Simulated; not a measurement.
In: frozen-core PAW against all-electron methods

```
In
1.0
    -1.62974    1.62974    2.49290
     1.62974   -1.62974    2.49290
     1.62974    1.62974   -2.49290
In
1
Direct
  0.00000 0.00000 0.00000
```

The cell is the one relaxed in the Materials Project (mp-1055994), not relaxed further here; entries there can be hypothetical.

Spin–orbit coupling is left out, though it moves levels of the heavy atoms by tenths of an eV or more.

All numbers are computed: DFT, r2SCAN, PAW with the program's default frozen-core files, scalar-relativistic; DFT, r2SCAN, all-electron LAPW, scalar-relativistic.

For PAW: a Γ-centred 14×14×14 k mesh, Fermi–Dirac smearing of 0.03 eV, cutoff 500 eV, no spin polarisation; the PAW files were made with PBE, and the program remakes their frozen cores for this functional. LAPW targets a basis error of 1 meV/atom. The runs share mesh, smearing and spin set-up. Plane-wave (PAW) pressures include the program's estimate of the Pulay term.

Stress and pressure are positive in compression.

Levels count from the Fermi level.

PAW results:

| quantity | PAW |
| --- | --- |
| pressure (GPa) | -0.39 |
| stress xx (GPa) | -0.56 |
| stress zz (GPa) | -0.05 |
| highest filled level at Γ (eV) | -10.000 |
| lowest empty level at Γ (eV) | 10.980 |
| highest filled level at X (eV) | -1.610 |
| lowest empty level at X (eV) | 3.548 |
| highest filled level at P (eV) | -0.206 |
| lowest empty level at P (eV) | 1.881 |

Question: What does full-potential LAPW give for the same quantities?

Answer: 
```tsv
quantity	LAPW
pressure (GPa)	-0.38
stress xx (GPa)	-0.55
stress zz (GPa)	-0.04
highest filled level at Γ (eV)	-9.999
lowest empty level at Γ (eV)	10.982
highest filled level at X (eV)	-1.608
lowest empty level at X (eV)	3.549
highest filled level at P (eV)	-0.207
lowest empty level at P (eV)	1.880
```

Run times: of two timed runs behind this, the shorter took 18 s of wall time and the longer 23 s, on one thread of Arm Neoverse V1. Launch command: `dft run input.yaml --threads 1 --pin off --max-ram 2048MiB --backend cpu --events-out ev --progress --plain --runs-dir out`. The hosts were shared, and the program was a development build.
